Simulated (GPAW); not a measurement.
# TaC (Fm-3m) in GPAW: notebook

The runs below take TaC through single point, with PBE+U, PBE.

Program: GPAW 26.7.0. These are calculated values, not measurements. Logs are shortened: lines on timing, memory, paths and dates and some standing lists are left out, and cuts for length are marked. The log counts tension as positive stress, the text compression.

**1. Starting point**

The structure is cubic, space group Fm-3m (No. 225). The conventional cell has a = 4.446 Å, b = 4.446 Å, c = 4.446 Å, α = 90.00°, β = 90.00°, γ = 90.00°. Ta (site symmetry m-3m) is surrounded by 6 C at 2.22 Å. C (site symmetry m-3m) is surrounded by 6 Ta at 2.22 Å.

**2. Single point, PBE+U**

The input, run.py:

```python
import spglib
from ase import Atoms
from ase.dft.bandgap import bandgap
from ase.io import read, write
from ase.units import GPa
from gpaw import GPAW, PW

atoms = read('TaC.cif')
cell, positions, numbers = spglib.find_primitive(
    (atoms.cell[:], atoms.get_scaled_positions(), atoms.numbers), symprec=1e-4)
atoms = Atoms(numbers, cell=cell, scaled_positions=positions, pbc=True)

calc = GPAW(mode=PW(600),
            xc='PBE',
            kpts={'size': (8, 8, 8), 'gamma': True},
            occupations={'name': 'fermi-dirac', 'width': 0.01},
            setups={'Ta': ':d,4.5'},
            nbands=19,
            convergence={'density': 1e-05, 'energy': 1e-05},
            maxiter=150,
            txt='gpaw.txt')
atoms.calc = calc
energy = atoms.get_potential_energy()
forces = atoms.get_forces()
stress = atoms.get_stress()
calc.write('gs.gpw')
write('result.traj', atoms)
print(f'Energy: {energy:.6f} eV')
print('Forces (eV/A):')
print(forces.round(4))
print('Stress (GPa):', (stress / GPa).round(3))
print('Fermi level:', round(calc.get_fermi_level(), 4), 'eV')
print(f'Gap: {bandgap(calc)[0]:.4f} eV, direct: {bandgap(calc, direct=True)[0]:.4f} eV')
```

The input, TaC.cif:

```cif
data_TaC
_cell_length_a 4.44600000
_cell_length_b 4.44600000
_cell_length_c 4.44600000
_cell_angle_alpha 90.00000000
_cell_angle_beta 90.00000000
_cell_angle_gamma 90.00000000
_space_group_name_H-M_alt 'Fm-3m'
_space_group_name_Hall '-F 4 2 3'
_space_group_IT_number 225
loop_
_space_group_symop_operation_xyz
'x,y,z'
'-x,-y,-z'
'-y,x,z'
'y,-x,-z'
'-x,-y,z'
'x,y,-z'
'y,-x,z'
'-y,x,-z'
'x,-y,-z'
'-x,y,z'
'-y,-x,-z'
'y,x,z'
'-x,y,-z'
'x,-y,z'
'y,x,-z'
'-y,-x,z'
'z,x,y'
'-z,-x,-y'
'z,-y,x'
'-z,y,-x'
'z,-x,-y'
'-z,x,y'
'z,y,-x'
'-z,-y,x'
'-z,x,-y'
'z,-x,y'
'-z,-y,-x'
'z,y,x'
'-z,-x,y'
'z,x,-y'
'-z,y,x'
'z,-y,-x'
'y,z,x'
'-y,-z,-x'
'x,z,-y'
'-x,-z,y'
'-y,z,-x'
'y,-z,x'
'-x,z,y'
'x,-z,-y'
'-y,-z,x'
'y,z,-x'
'-x,-z,-y'
'x,z,y'
'y,-z,-x'
'-y,z,x'
'x,-z,y'
'-x,z,-y'
'x,y+1/2,z+1/2'
'-x,-y+1/2,-z+1/2'
'-y,x+1/2,z+1/2'
'y,-x+1/2,-z+1/2'
[... 63 lines left out ...]
'-z+1/2,y,-x+1/2'
'z+1/2,-x,-y+1/2'
'-z+1/2,x,y+1/2'
'z+1/2,y,-x+1/2'
'-z+1/2,-y,x+1/2'
'-z+1/2,x,-y+1/2'
'z+1/2,-x,y+1/2'
'-z+1/2,-y,-x+1/2'
'z+1/2,y,x+1/2'
'-z+1/2,-x,y+1/2'
'z+1/2,x,-y+1/2'
'-z+1/2,y,x+1/2'
'z+1/2,-y,-x+1/2'
'y+1/2,z,x+1/2'
'-y+1/2,-z,-x+1/2'
'x+1/2,z,-y+1/2'
'-x+1/2,-z,y+1/2'
'-y+1/2,z,-x+1/2'
'y+1/2,-z,x+1/2'
'-x+1/2,z,y+1/2'
'x+1/2,-z,-y+1/2'
'-y+1/2,-z,x+1/2'
'y+1/2,z,-x+1/2'
'-x+1/2,-z,-y+1/2'
'x+1/2,z,y+1/2'
'y+1/2,-z,-x+1/2'
'-y+1/2,z,x+1/2'
'x+1/2,-z,y+1/2'
'-x+1/2,z,-y+1/2'
'x+1/2,y+1/2,z'
'-x+1/2,-y+1/2,-z'
'-y+1/2,x+1/2,z'
'y+1/2,-x+1/2,-z'
'-x+1/2,-y+1/2,z'
'x+1/2,y+1/2,-z'
'y+1/2,-x+1/2,z'
'-y+1/2,x+1/2,-z'
'x+1/2,-y+1/2,-z'
'-x+1/2,y+1/2,z'
'-y+1/2,-x+1/2,-z'
'y+1/2,x+1/2,z'
'-x+1/2,y+1/2,-z'
'x+1/2,-y+1/2,z'
'y+1/2,x+1/2,-z'
'-y+1/2,-x+1/2,z'
'z+1/2,x+1/2,y'
'-z+1/2,-x+1/2,-y'
'z+1/2,-y+1/2,x'
'-z+1/2,y+1/2,-x'
'z+1/2,-x+1/2,-y'
'-z+1/2,x+1/2,y'
'z+1/2,y+1/2,-x'
'-z+1/2,-y+1/2,x'
'-z+1/2,x+1/2,-y'
'z+1/2,-x+1/2,y'
'-z+1/2,-y+1/2,-x'
'z+1/2,y+1/2,x'
'-z+1/2,-x+1/2,y'
'z+1/2,x+1/2,-y'
'-z+1/2,y+1/2,x'
'z+1/2,-y+1/2,-x'
'y+1/2,z+1/2,x'
'-y+1/2,-z+1/2,-x'
'x+1/2,z+1/2,-y'
'-x+1/2,-z+1/2,y'
'-y+1/2,z+1/2,-x'
'y+1/2,-z+1/2,x'
'-x+1/2,z+1/2,y'
'x+1/2,-z+1/2,-y'
'-y+1/2,-z+1/2,x'
'y+1/2,z+1/2,-x'
'-x+1/2,-z+1/2,-y'
'x+1/2,z+1/2,y'
'y+1/2,-z+1/2,-x'
'-y+1/2,z+1/2,x'
'x+1/2,-z+1/2,y'
'-x+1/2,z+1/2,-y'
loop_
_atom_site_label
_atom_site_type_symbol
_atom_site_symmetry_multiplicity
_atom_site_Wyckoff_symbol
_atom_site_fract_x
_atom_site_fract_y
_atom_site_fract_z
_atom_site_occupancy
Ta1 Ta 4 a 0.0000000000 0.0000000000 0.0000000000 1
C1 C 4 b 0.5000000000 0.0000000000 0.0000000000 1
```

Potentials or basis: GPAW PAW data sets (gpaw-data 1.2.1), pw.

On the command line:

```bash
$ OMP_NUM_THREADS=1 python run.py
```

gpaw.txt:

```text
__  _  _
 | _ |_)|_||  |
 |__||  | ||/\| - 26.7.0

Input parameters:
  mode=PW(ecut=600.0),
  convergence={'density': 1e-05, 'energy': 1e-05},
  kpts=MonkhorstPack(size=(8, 8, 8), gamma=True),
  maxiter=150,
  nbands=19,
  occupations=Occupations(name='fermi-dirac', width=0.01),
  setups={'Ta': ':d,4.5'},
  xc=XC(name='PBE')

Diagonalizing LCAO Hamiltonian
Converting LCAO to pw mode

              C

       Ta

Atoms  # Å, Bohr magnetons
|   | symbol |        x |        y |        z |    initial magnetic moments |
|---|--------|----------|----------|----------|-----------------------------|
| 0 |     Ta | 0.000000 | 0.000000 | 0.000000 | ( 0.0000,  0.0000,  0.0000) |
| 1 |      C | 2.223000 | 2.223000 | 2.223000 | ( 0.0000,  0.0000,  0.0000) |

Unit cell  # Å
| periodic |        x |        y |        z |  lengths |    angles |
|----------|----------|----------|----------|----------|-----------|
|      yes | 0.000000 | 2.223000 | 2.223000 | 3.143797 | 60.000000 |
|      yes | 2.223000 | 0.000000 | 2.223000 | 3.143797 | 60.000000 |
|      yes | 2.223000 | 2.223000 | 0.000000 | 3.143797 | 60.000000 |

Number of symmetries: 48
Symmetry operations  # r_c * U_cc + t_c -> r_c
|    | kind |            matrix            |
|----|------|------------------------------|
|  0 |  σ   |  1, 0, 0,  1, 0,-1,  1,-1, 0 |
|  1 |  C2  |  1, 0, 0,  1,-1, 0,  1, 0,-1 |
|  2 |  E   |  1, 0, 0,  0, 1, 0,  0, 0, 1 |
|  3 |  σ   |  1, 0, 0,  0, 0, 1,  0, 1, 0 |
|  4 |  C4  |  1, 0,-1,  1, 0, 0,  1,-1, 0 |
|  5 |  S6  |  1, 0,-1,  1,-1, 0,  1, 0, 0 |
|  6 |  σ   |  1, 0,-1,  0, 1,-1,  0, 0,-1 |
|  7 |  C3  |  1, 0,-1,  0, 0,-1,  0, 1,-1 |
|  8 |  S6  |  1,-1, 0,  1, 0, 0,  1, 0,-1 |
|  9 |  C4  |  1,-1, 0,  1, 0,-1,  1, 0, 0 |
| 10 |  C3  |  1,-1, 0,  0,-1, 1,  0,-1, 0 |
| 11 |  σ   |  1,-1, 0,  0,-1, 0,  0,-1, 1 |
| 12 |  σ   |  0, 1, 0,  1, 0, 0,  0, 0, 1 |
| 13 |  C4  |  0, 1, 0,  0, 1,-1, -1, 1, 0 |
| 14 |  C3  |  0, 1, 0,  0, 0, 1,  1, 0, 0 |
| 15 |  S6  |  0, 1, 0, -1, 1, 0,  0, 1,-1 |
| 16 |  C2  |  0, 1,-1,  1, 0,-1,  0, 0,-1 |
| 17 |  σ   |  0, 1,-1,  0, 1, 0, -1, 1, 0 |
| 18 |  S4  |  0, 1,-1,  0, 0,-1,  1, 0,-1 |
| 19 |  C4  |  0, 1,-1, -1, 1, 0,  0, 1, 0 |
| 20 |  C3  |  0, 0, 1,  1, 0, 0,  0, 1, 0 |
| 21 |  σ   |  0, 0, 1,  0, 1, 0,  1, 0, 0 |
| 22 |  S6  |  0, 0, 1,  0,-1, 1, -1, 0, 1 |
| 23 |  C4  |  0, 0, 1, -1, 0, 1,  0,-1, 1 |
| 24 |  S4  |  0, 0,-1,  1, 0,-1,  0, 1,-1 |
| 25 |  C3  |  0, 0,-1,  0, 1,-1,  1, 0,-1 |
| 26 |  C2  |  0, 0,-1,  0,-1, 0, -1, 0, 0 |
| 27 |  S6  |  0, 0,-1, -1, 0, 0,  0,-1, 0 |
| 28 |  S4  |  0,-1, 1,  1,-1, 0,  0,-1, 0 |
| 29 |  C4  |  0,-1, 1,  0, 0, 1, -1, 0, 1 |
| 30 |  C2  |  0,-1, 1,  0,-1, 0,  1,-1, 0 |
| 31 |  σ   |  0,-1, 1, -1, 0, 1,  0, 0, 1 |
| 32 |  C3  |  0,-1, 0,  1,-1, 0,  0,-1, 1 |
| 33 |  S6  |  0,-1, 0,  0, 0,-1, -1, 0, 0 |
| 34 |  S4  |  0,-1, 0,  0,-1, 1,  1,-1, 0 |
| 35 |  C2  |  0,-1, 0, -1, 0, 0,  0, 0,-1 |
| 36 |  C2  | -1, 1, 0,  0, 1, 0,  0, 1,-1 |
| 37 |  S6  | -1, 1, 0,  0, 1,-1,  0, 1, 0 |
| 38 |  S4  | -1, 1, 0, -1, 0, 1, -1, 0, 0 |
| 39 |  C3  | -1, 1, 0, -1, 0, 0, -1, 0, 1 |
| 40 |  S6  | -1, 0, 1,  0, 0, 1,  0,-1, 1 |
| 41 |  C2  | -1, 0, 1,  0,-1, 1,  0, 0, 1 |
| 42 |  C3  | -1, 0, 1, -1, 1, 0, -1, 0, 0 |
| 43 |  S4  | -1, 0, 1, -1, 0, 0, -1, 1, 0 |
| 44 |  C2  | -1, 0, 0,  0, 0,-1,  0,-1, 0 |
| 45 |  i   | -1, 0, 0,  0,-1, 0,  0, 0,-1 |
| 46 |  σ   | -1, 0, 0, -1, 1, 0, -1, 0, 1 |
| 47 |  C2  | -1, 0, 0, -1, 0, 1, -1, 1, 0 |

BZ-sampling:
  Number of BZ points: 512
  Number of IBZ points: 29

  Monkhorst-Pack size: [8, 8, 8]
  Monkhorst-Pack shift: [0.0625, 0.0625, 0.0625]

K-points  # in reciprocal-cell coordinates
|     |                                coordinates |     weight |
|-----|--------------------------------------------|------------|
|   0 | (  0.00000000,   0.00000000,   0.00000000) | 0.00195312 |
|   1 | (  0.12500000,   0.12500000,   0.00000000) | 0.01171875 |
|   2 | (  0.12500000,   0.12500000,   0.12500000) | 0.01562500 |
|   3 | (  0.25000000,   0.12500000,   0.12500000) | 0.02343750 |
|   4 | (  0.25000000,   0.25000000,   0.00000000) | 0.01171875 |
|   5 | (  0.25000000,   0.25000000,   0.12500000) | 0.04687500 |
|   6 | (  0.25000000,   0.25000000,   0.25000000) | 0.01562500 |
|   7 | (  0.37500000,   0.25000000,  -0.37500000) | 0.04687500 |
|   8 | (  0.37500000,   0.25000000,   0.12500000) | 0.04687500 |
|   9 | (  0.37500000,   0.25000000,   0.25000000) | 0.04687500 |
| ... |                                            |            |
|  28 | (  0.50000000,   0.50000000,   0.50000000) | 0.00781250 |

Plane wave coefficients: 754
Cutoff: 600.0 eV

Spin-components: 1 (collinear spins)
Bands:           19
Projectors:      11
Spin-degeneracy: 2
Datatype:        complex128

Density:
  Valence electrons: 17.0
  Components: 1
  Grid points: [18 18 18]
  Charge: 0.0  # |e|

Potential:
  Grid points: [18 18 18]

species:
  Ta:
    name:    Tantalum
    Z:       73.0
    valence: 13
    core:    60
    charge:  0.0  # [|e|]
    Hubbard: {U: 4.5,  # eV
              l: 2,
              scale: True}
    compensation charges:
      type: gauss
      rc: 0.42  # [Å]
      lmax: 2
    cutoffs:
      filter: 2.36  # [Å]
      core: 3.45  # [Å]
    projectors
    | kind |    occ | energy [eV] | rcut [Å] |
    |------|--------|-------------|----------|
    |   5s |  2.000 |     -72.790 |    1.365 |
    |   6s |  2.000 |      -5.429 |    1.365 |
    |   5p |  6.000 |     -39.427 |    1.349 |
    |   6p |  0.000 |      -1.396 |    1.349 |
    |   5d |  3.000 |      -3.603 |    1.307 |
    |    d |        |      23.609 |    1.307 |

    Using partial waves for Ta as LCAO basis

  C:
    name:    Carbon
    Z:       6.0
    valence: 4
    core:    2
    charge:  0.0  # [|e|]
    compensation charges:
      type: gauss
      rc: 0.20  # [Å]
      lmax: 2
    cutoffs:
      filter: 1.14  # [Å]
      core: 1.14  # [Å]
    projectors
    | kind |    occ | energy [eV] | rcut [Å] |
    |------|--------|-------------|----------|
    |   2s |  2.000 |     -13.751 |    0.635 |
    |   2p |  2.000 |      -5.284 |    0.635 |
    |    s |        |      13.461 |    0.635 |
    |    p |        |      21.927 |    0.635 |
    |    d |        |       0.000 |    0.635 |

    Using partial waves for C as LCAO basis

Reference energy: -425200.069516  # eV

eigensolver:
  PPCG
  Converge bands: occupied
  niter=2

density mixing:
  MSR1-Mixer
  Pratt-step length: 0.05
  Maximum mixing coefficient: 0.75
  Old densities: 10
  SVD Regularization: 0.005
  Good broyden scale: 1.0
  Trust region scale: 1.0
  Backstep threshold: 4.0
  History deletion threshold: 6.0
  Fourier metric: weight=20.0, sigma=0.015

occupation numbers:
  Fermi-Dirac:
    width: 0.0100  # eV

poisson solver:
  ecut: 4800.0  # eV

xc functional:
[... 9 lines left out ...]
|iter     | |      energy | eigst |  dens |
|---------|-|-------------|-------|-------|
|iter:   1| |  -18.103821 | +0.05 |       |
|iter:   2| |  -17.328258 | -2.51 | -0.80 |
|iter:   3| |  -15.304127 | -1.41 | -0.86 |
|iter:   4| |  -15.327261 | -3.18 | -1.64 |
|iter:   5| |  -15.347585 | -3.26 | -1.90 |
|iter:   6| |  -15.348405 | -4.78 | -2.74 |
|iter:   7| |  -15.348528 | -5.73 | -3.33 |
|iter:   8| |  -15.348559c| -6.14 | -3.72 |
|iter:   9| |  -15.348559c| -8.35c| -4.59 |
|iter:  10| |  -15.348559c| -7.59c| -4.92 |
|iter:  11| |  -15.348559c| -8.95c| -6.02c|

Converged in 11 steps
Energy contributions relative to reference atoms: (reference = -425200.069516)

Energy contributions:
  Kinetic:          17.961052
  Coulomb:         -19.073755
  Zero:             -0.053403
  External:          0.000000
  Xc:              -14.181892
  Entropy:          -0.001123
  Spinorbit:         0.000000
  ----------------------------
  Free energy:     -15.349121
  Extrapolated:    -15.348559

dipole moment: (-16.014821, -16.014821, -16.014821)  # |e|*Ang

Fermi level: 15.088
Eigenvalues  # (at kpt = [0.000, 0.000, 0.000])
| band index |      eig [eV] | occ [0-2] |
|------------|---------------|-----------|
|          0 |       -54.813 |     2.000 |
|        ... |               |           |
|          3 |       -21.224 |     2.000 |
|          4 |        -0.410 |     2.000 |
|          5 |        13.793 |     2.000 |
|          6 |        13.793 |     2.000 |
|          7 |        13.793 |     2.000 |
|          8 |        14.032 |     2.000 |
[... 8 lines left out ...]
|         17 |        38.709 |     0.000 |
|         18 |        40.779 |     0.000 |

No gap
No difference between direct/indirect transitions

Forces  # eV/Ang
|       x |       y |        z |
|---------|---------|----------|
| 0.00000 | 0.00000 |  0.00000 |  # Ta   0
| 0.00000 | 0.00000 | -0.00000 |  # C    1

Stress tensor  # eV/Ang^3
|         x |         y |         z |
|-----------|-----------|-----------|
| -0.118973 | -0.000000 |  0.000000 |
| -0.000000 | -0.118973 |  0.000000 |
|  0.000000 |  0.000000 | -0.118973 |

# Writing to gs.gpw (mode='')
```

It took 14 s on 1 thread of Arm Neoverse V1, shared host; peak memory 0.14 GiB.

Results:

```yaml
Free_energy: -15.3491 eV
Pressure: 19.1 GPa
Band_gap_on_the_k_mesh: none (metal or under the smearing width)
```

Levels at points of the mesh, in eV from the Fermi level:
```csv
k point,band 7,band 8,band 9,band 10,band 11,band 12
"(0.00, 0.00, 0.00)",-1.29,-1.29,-1.06,-1.06,-1.06,0.38
"(0.50, 0.50, 0.00)",-4.69,-2.39,-2.39,2.38,4.40,4.40
"(0.50, 0.50, 0.50)",-5.86,-5.86,2.91,2.91,3.68,4.58
```

Caveat: the cutoff is short for stress and forces, so pressures can be off by a GPa or more; U without spin polarisation on a metal has little footing; the U is typed as a test and isn't derived for this compound. Spin-orbit coupling is left out, which matters for the levels of Ta.

**3. Single point, PBE**

The input, TaC.xyz:

```xyz
2
Lattice="0.0000000000 2.2230000000 2.2230000000 2.2230000000 0.0000000000 2.2230000000 2.2230000000 2.2230000000 0.0000000000" Properties=species:S:1:pos:R:3 pbc="T T T"
Ta     0.0000000000      0.0000000000      0.0000000000
C      2.2230000000      2.2230000000      2.2230000000
```

Potentials or basis: GPAW PAW data sets (gpaw-data 1.2.1), pw.

On the command line:

```bash
$ OMP_NUM_THREADS=1 gpaw run TaC.xyz -p 'mode=PW(800),xc=PBE,kpts={size:(10,10,10),gamma:True},occupations={name:fermi-dirac,width:0.05},nbands=19,convergence={density:1e-05,energy:1e-05},maxiter=150,txt=gpaw.txt' --properties efs -w gs.gpw
```

It took 9 s on 1 thread of AMD EPYC 9R45 (Zen 5), shared host; peak memory 0.17 GiB.

It converged, with:

* Free energy: -20.2886 eV
* Pressure: 7.3 GPa
* Band gap on the k mesh: none (metal or under the smearing width)

Levels at points of the mesh, in eV from the Fermi level:
```tsv
k point	band 6	band 7	band 8	band 9	band 10	band 11	band 12	band 13
(0.00, 0.00, 0.00)	-1.29	-1.29	-1.29	-0.45	-0.45	-0.45	0.73	0.73
(0.50, 0.50, 0.00)	-4.57	-4.51	-1.73	-1.73	2.69	4.17	4.17	7.05
(0.50, 0.50, 0.50)	-8.69	-5.44	-5.44	2.79	2.79	3.79	5.43	10.05
```

Spin-orbit coupling is left out, which matters for the levels of Ta.

**4. For comparison**

An earlier run on the cell as given: functional PBE; potentials or basis GPAW PAW data sets (gpaw-data 1.2.1); cutoff 800 eV; basis pw; k mesh 10 × 10 × 10; occupations fermi-dirac, width 0.05 eV; no spin polarisation.

- Pressure: 7.3 GPa
- Band gap on the k mesh: none (metal or under the smearing width)
